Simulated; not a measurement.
# WO3: the gap against volume

WO3, Pm-3m, a = 3.826 Å. This ideal cubic frame isn't the form found at ambient conditions: the real crystal tilts its octahedra, which makes it much softer and changes the gap. The program: PBE, PAW, 420 eV, Γ-centred 8×8×8 mesh on 4 atoms, Gaussian smearing 0.02 eV; no spin polarisation. Symmetry fixes shape and atoms, so the cell is only scaled; x = ln(V/V0) with V0 = 14.003 Å³/atom. The gap is read at the mesh points alone.

| x | gap y (eV) |
| --- | --- |
| -0.1278 | 0.802 |
| -0.0943 | 0.757 |
| -0.0619 | 0.714 |
| -0.0305 | 0.670 |
| 0.0000 | 0.628 |
| 0.0296 | 0.586 |
| 0.0583 | 0.546 |
| 0.0953 | ? |

**Question.** Fit a straight line to the other rows, give the volume deformation potential of the gap and its pressure coefficient, and predict the missing gap. B0 = 232.5 GPa.

**Answer.** Means x = -0.03237, y = 0.67186; Σ(Δx)² = 0.02693, ΣΔxΔy = -0.03709; the slope is their ratio. y = 0.6273 − 1.378 x. The slope is the deformation potential a = dE_g/d ln V = -1.38 eV, and dE_g/dP = −a/B0 = 5.93 meV/GPa. At x = 0.0953 the fit asked for gives 0.496 eV. The run gave 0.497 eV, so the fit is 0.001 eV too low, within twice the rms miss on the fitted rows (0.0009 eV).

Spin-orbit coupling is left out, which matters for the bands of heavy elements. Semilocal functionals give gaps under the measured ones; changes of the gap mostly carry over better.

Wall time of the runs with 4 atoms in the input, where recorded: PBE single point (7 runs), 1.8 to 2.5 s each; PBE cell relaxation, 14 s. They ran on one thread of Arm Neoverse V2. Launch command: `dft run input.yaml --threads 1 --pin off --max-ram 2560MiB --backend cpu --events-out ev --progress --plain --runs-dir out`. Each time covers all that its run computed. The hosts were shared, and the program was a development build.
